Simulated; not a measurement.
TaSeS:

```
Ta Se S
1.0
     3.43333    0.00000    0.00000
    -1.71666    2.97335    0.00000
     0.00000    0.00000    6.39995
Ta Se S
1 1 1
Direct
  0.00000 0.00000 0.01060
  0.66667 0.33333 0.74391
  0.33333 0.66667 0.24549
```

The cell comes from a database or a generator and needn't be the stable form of this composition.

Base run:

* Program: an electronic-structure code
* Functional: PBEsol
* Potentials or basis: all-electron LAPW, scalar-relativistic
* Cutoff: 266 eV
* Density cutoff: 1064 eV
* Basis error allowed: 0.002 eV/atom
* k mesh: 9 × 9 × 4
* Occupations: fermi-dirac, width 0.05 eV
* Spin: no spin polarisation

Its results: pressure -4.3 GPa; largest force 0.421 eV/Å.

Q: After a change of settings the same cell gave: pressure -6.8 GPa; largest force 0.622 eV/Å. Which change was it?
A. functional from PBEsol to LDA
B. basis error allowed from 0.002 eV/atom to 0.001 eV/atom
C. potentials or basis from all-electron LAPW, scalar-relativistic to all-electron LAPW, non-relativistic
D. k mesh from 9 × 9 × 4 to 7 × 7 × 3

A: A.

LDA binds more tightly than PBEsol, so the same cell stands under less pressure.

Caveats: this functional lacks dispersion, which binds the layers, so the pressure and a relaxed spacing across them are unreliable (some runs).

Not every run made on this cell is shown here.

Run times: 8 timed runs behind this (inputs of 3 atoms) took 7.3 to 40 s of wall time each (median 29 s), on 2 threads of Arm Neoverse V1 or Arm Neoverse V2. Of these: PBEsol single point (2 runs), 7.3 to 29 s each; LDA band structure, 29 s; PBEsol band structure (4 runs), 28 to 40 s each. The times give a sense of scale, and aren't a controlled comparison. The hosts were shared, and the program was a development build.
